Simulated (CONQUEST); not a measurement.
The system is SnS.

```xyz
8
Lattice="3.9870 0.0000 0.0000 0.0000 4.3340 0.0000 0.0000 0.0000 11.2000" Properties=species:S:1:pos:R:3 pbc="T T T"
Sn    2.9903    3.8148    9.8627
Sn    0.9968    1.6478    6.9373
Sn    2.9903    2.6862    4.2627
Sn    0.9968    0.5192    1.3373
S     2.9903    2.2567    1.6710
S     0.9968    0.0897    3.9290
S     2.9903    4.2443    7.2710
S     0.9968    2.0773    9.5290
```

```yaml
Program: CONQUEST 1.3
Task: single point
Functional: PBE
Potentials_or_basis: PseudoDojo NC PBE, SZ, grid cutoff 120 Ha
k_mesh: 7 × 6 × 3
Occupations: fermi-dirac, width 0.05 eV
Spin: no spin polarisation
```

On this cell: pressure 10.7 GPa; largest force 1.343 eV/Å; band gap on the k mesh 1.10 eV, indirect (least direct gap 1.27 eV).

The same run follows on a disturbed copy (atoms moved at random, drawn with an rms of 0.05 Å):

```
Sn S
1.0
     3.98700    0.00000    0.00000
     0.00000    4.33400    0.00000
     0.00000    0.00000   11.20000
Sn S
4 4
Cartesian
  2.9920 3.7861 9.8261
  1.0199 1.6405 6.9326
  2.9746 2.7168 4.2721
  1.0058 0.4986 1.3431
  2.9579 2.2830 1.7082
  0.9769 0.0696 3.8696
  2.9502 4.1932 7.2546
  1.0391 2.0838 9.5897
```

Q: What does the disturbed cell give?

A: The energy moves by +16.8 meV/atom; pressure 11.1 GPa; largest force 1.841 eV/Å; band gap on the k mesh 1.02 eV, indirect (least direct gap 1.26 eV).

Forces in eV/Å, atoms in the order of the input:
```
Sn   0.269  0.967  1.543
Sn  -0.309  0.458 -0.814
Sn   0.016 -0.832  1.294
Sn  -0.182 -0.280 -1.761
S    0.211  0.338 -0.829
S   -0.014  0.831  1.281
S    0.354 -0.414 -0.819
S   -0.346 -1.072  0.116
```

Stress tensor (GPa, compression positive):
```
11.08  0.28  0.06
 0.28  9.15 -0.31
 0.06 -0.31 13.03
```

Caveats: the atomic basis is small; spin-orbit coupling is left out, which moves the levels of the heavy elements; an odd mesh through Γ misses points on the zone boundary, where band edges often lie; the basis of atomic orbitals isn't converged, which shifts pressures, moduli and gaps; forces of over 1 eV/Å show positions far from the minimum, so gaps and moduli don't describe the material at rest (some runs).

Run times: of two timed runs behind this (PBE single point), the shorter took 18 s of wall time and the longer 20 s, on one thread of Intel Xeon 6975P-C (Granite Rapids). Launch command: `Conquest`. The hosts were shared with other jobs.
